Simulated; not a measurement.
# CaSi2: lattice vibrations and screening

Aim: for CaSi2, compute the phonons at Γ and, if it has a gap, its response to an electric field and read the electric field gradients at the nuclei.

Program: an electronic-structure code. Level of theory: DFT PBE, scalar-relativistic, plane waves, PAW. These are calculated values, not measurements.

3 further runs of the same task are left out: 3 set aside as unsound or not needed.

### Step 1. The starting structure

It takes space group P-3m1 (No. 164, trigonal). Conventional cell: a = 3.900 Å, b = 3.900 Å, c = 4.905 Å, α = 90.00°, β = 90.00°, γ = 120.00°. Ca (site symmetry -3m) is surrounded by 6 Si at 3.04 Å. Si (site symmetry 3m) is surrounded by 3 Si at 2.40 Å and 3 Ca at 3.04 Å.

Structure file:

```cif
data_structure
_symmetry_space_group_name_H-M 'P-3m1'
_symmetry_Int_Tables_number 164
_cell_length_a 3.9004
_cell_length_b 3.9004
_cell_length_c 4.9047
_cell_angle_alpha 90.000
_cell_angle_beta 90.000
_cell_angle_gamma 120.000
_cell_volume 64.62
loop_
_atom_site_label
_atom_site_type_symbol
_atom_site_symmetry_multiplicity
_atom_site_Wyckoff_symbol
_atom_site_fract_x
_atom_site_fract_y
_atom_site_fract_z
_atom_site_occupancy
Ca1 Ca 1 a 0.00000 0.00000 0.00000 1
Si1 Si 2 d 0.33333 0.66667 0.41493 1
```

It is the result of an earlier relaxation at this level (volume 21.54 Å³/atom; gap on the mesh: none (metal)).

### Step 2. Zone-centre modes

Contents of input.yaml:

```yaml
crystal:
  lattice:
    - [3.9003660858, 0.0, 0.0]
    - [-1.9501830429, 3.3778161143, 0.0]
    - [0.0, 0.0, 4.9046600637]
  atoms:
    - { symbol: Ca, position: [0.0, 0.0, 0.0] }
    - { symbol: Si, position: [0.3333333333, 0.6666666667, 0.4149284151] }
    - { symbol: Si, position: [0.6666666667, 0.3333333333, 0.5850715849] }
basis:
  ecutwfc: 420
kpoints:
  mp_grid: { grid: [12, 12, 10] }
hamiltonian:
  xc: pbe
scf:
  occupations: { method: fermi_dirac, width: 0.15 }
output:
  eigenvalues: true
phonons:
  method: dfpt
  eigenvectors: true
```

Launch:

```console
> dft run input.yaml --threads 1 --pin off --max-ram 2560MiB --backend cpu --events-out ev --progress --plain --runs-dir out
```

What it wrote, cut to the lines that bear on the results:

```text
Warning: RAYON_NUM_THREADS=1 ignored (pool sized by the plan → 1); use --threads N
[...]
Pseudopotentials: kind: paw
Pseudopotential: Ca, paw, valence charge 10, recommended cutoff 420 eV (normal), Ca.paw
Pseudopotential: Si, paw, valence charge 4, recommended cutoff 420 eV (normal), Si.paw
Functional definition: PBE
[...]
Crystal: 3 atoms, lattice volume = 64.618 Å³
Basis set: ecut = 420 eV, 1277 PW (Γ), exchange–correlation on 54×54×72 points (8 copies of the dense FFT grid, shifted against one another)
Bands: 13, of which v1, the nominal top of the filled ones, is band 9 counted from 1 (8 counted from 0)
Symmetry: 12 space group operations
k-points: 398 of 1440 (irreducible under 2 space group operations, time reversal used)
[...]
SCF iter   1: F=—  HF=-3089.600352 eV  |F-HF|=—  |Δ(HF+E_count)|=         —  Δρ=4.30e-3  dr2=1.27e-2  ethr=1.77e-3  ⟨swp⟩=7.0  Hψ=36381  notcnv=0
[...]
SCF iter   9: F=-3089.598103 eV  HF=-3089.598103 eV  |F-HF|=4.55e-13  |Δ(HF+E_count)|=  3.87e-11  Δρ=6.38e-8  dr2=1.02e-12  ethr=1.00e-12  ⟨swp⟩=6.0  Hψ=23229  notcnv=0
the search or the solves at the SCF's close seem to have found levels that the self-consistency loop had missed (the run counts 2). By its estimate they hold 7.37e-12 electrons. The energies and the density leave them out; if the run goes on with those levels, later outputs use [...]
SCF converged after 9 iterations
Free energy (F): -3089.598103 eV
[...]
E sigma→0 (E₀):  -3089.574986 eV
Entropy (-TS):   -0.046235 eV (-15.412 meV/atom)
Fermi energy:    8.019025 eV
[...]
--- Band table (eV; the first three rows and the last of 398) ---
  k-point 0: bands = ["-33.2590", "-14.3727", "-14.2131", "-14.2131", "-3.5951", "3.9138", "6.0282", "6.3757", "6.3757", "9.1094", "10.0398", "10.0398", "11.2306"]
[...]
--- Phonons (Γ-DFPT): 4 representative perturbations + reference, on 398 of 1440 k-points (Σ response iterations 12) ---
  k mesh reduced under 2 symmetry operations, with k and −k counted as one. Each operation leaves every solved perturbation unchanged. A smaller set is not used because it would not reduce the number of displacements times k-points to solve
  ASR residual: 2.910e-4 → 0.000e0 eV/Å²; symmetrization residual: 3.747e-6 eV/Å²
  ASR residual per site (eV/Å²): 2.91e-4 3.45e-5 3.45e-5
  Γ frequencies (cm⁻¹): 0.00 0.00 0.00 174.58 174.58 207.56 295.99 423.06 423.06
  non-analytic LO–TO correction: not included (Born effective charges unavailable; polar crystals: no LO–TO splitting at Γ)
```

Wall time 1.8 min (1 thread of Intel Xeon Platinum 8375C at 2.90GHz (Ice Lake), shared host); peak memory 1.3 GiB.

Optical levels at the zone centre, without the three acoustic modes (i: imaginary):

```tsv
cm⁻¹	meV	modes
175	21.6	2
208	25.7	1
296	36.7	1
423	52.5	2
```

Displacements in the lowest optical mode (175 cm⁻¹), eigenvector over the root of the mass, scaled so that the longest move is 1. It is one member of a degenerate level, so its direction within the level is arbitrary.

```tsv
atom	x	y	z
Ca1	0.00	-1.00	0.00
Si2	0.00	0.71	0.00
Si3	0.00	0.71	0.00
```

Displacements in the highest mode (423 cm⁻¹), eigenvector over the root of the mass, scaled so that the longest move is 1. It is one member of a degenerate level, so its direction within the level is arbitrary.

```tsv
atom	x	y	z
Ca1	0.00	0.00	0.00
Si2	-0.01	-1.00	0.00
Si3	0.01	1.00	0.00
```

### Step 3. Electric field gradients at the nuclei

input.yaml: that of step 2 with these lines changed.

```diff
@@ -18,5 +18,11 @@
 output:
+  forces: true
+  stress: true
   eigenvalues: true
-phonons:
-  method: dfpt
-  eigenvectors: true
+  efg: {}
+checkpoint:
+  read: start.run
+  write: ck
+  compress: false
+  write_wavefunctions: false
+  write_every: 100000
```

Launch:

```console
> dft run input.yaml --threads 1 --pin off --max-ram 2560MiB --backend cpu --events-out ev --progress --plain --runs-dir out
```

What it wrote, cut to the lines that bear on the results:

```text
Warning: RAYON_NUM_THREADS=1 ignored (pool sized by the plan → 1); use --threads N
[...]
[... 4 set-up lines as earlier in the session ...]
[...]
Crystal: 3 atoms, lattice volume = 64.618 Å³
Basis set: ecut = 420 eV, 1277 PW (Γ), exchange–correlation on 54×54×72 points (8 copies of the dense FFT grid, shifted against one another)
Bands: 13, of which v1, the nominal top of the filled ones, is band 9 counted from 1 (8 counted from 0)
[... 1 set-up line as earlier in the session ...]
Space group: P-3m1 (ITA 164), of the structure as read, at distance tolerance 4.0e-5 Å
k-points: 162 of 1440
[...]
SCF iter   1: F=—  HF=-3089.598103 eV  |F-HF|=—  |Δ(HF+E_count)|=         —  Δρ=2.64e-7  dr2=3.17e-11  ethr=1.59e-7  ⟨swp⟩=3.1  Hψ=21008  notcnv=0
[...]
  atom   2  Si    -0.00000000    -0.00000000    -0.00034198
  atom   3  Si     0.00000000     0.00000000     0.00034198
[...]
--- Stress (GPa, compression-positive) ---
        0.001405       0.000000       0.000000
       -0.000000       0.001405       0.000000
        0.000000       0.000000      -0.002667
  P = ⅓ Tr σ = 0.0000 GPa (0.000 kbar)
--- PAW observables at the nuclei: V_zz in 10²¹ V/m², potentials from the cell's mean, atoms counted from 1 ---
  atom   1  Ca V_zz =    +1.207500   η = 0.0000   by run symmetry: allowed
            electrostatic potential = -2213.925595 V   contact ρ = none
  atom   2  Si V_zz =    -1.733712   η = 0.0000   by run symmetry: allowed
            electrostatic potential = -1359.367527 V   contact ρ = none
  atom   3  Si V_zz =    -1.733712   η = 0.0000   by run symmetry: allowed
            electrostatic potential = -1359.367527 V   contact ρ = none
--- Band table (eV; the first three rows and the last of 162) ---
  k-point 0: bands = ["-33.2590", "-14.3727", "-14.2131", "-14.2131", "-3.5951", "3.9138", "6.0282", "6.3757", "6.3757", "9.1094", "10.0398", "10.0398", "11.2306"]
[...]
```

Run time: 5.2 s. Hardware: 1 thread of Intel Xeon Platinum 8375C at 2.90GHz (Ice Lake), shared host; peak memory 0.48 GiB.

Field gradients at the distinct sites:

```tsv
atom	V_zz (10²¹ V/m²)	η
Ca1	1.21	0.00
Si2	-1.73	0.00
```

### Step 4. What came out

| quantity | value |
| --- | --- |
| optical modes at Γ | 175 to 423 cm⁻¹ |
| largest V_zz, in size | 1.73 ×10²¹ V/m² at Si |

No zone-centre mode is imaginary. That tests stability at Γ alone. Si2 feels the strongest gradient, -1.73 ×10²¹ V/m². η is zero at all sites: each lies on an axis of threefold or higher symmetry, or has no gradient. For a metal these values are sensitive to the k mesh.
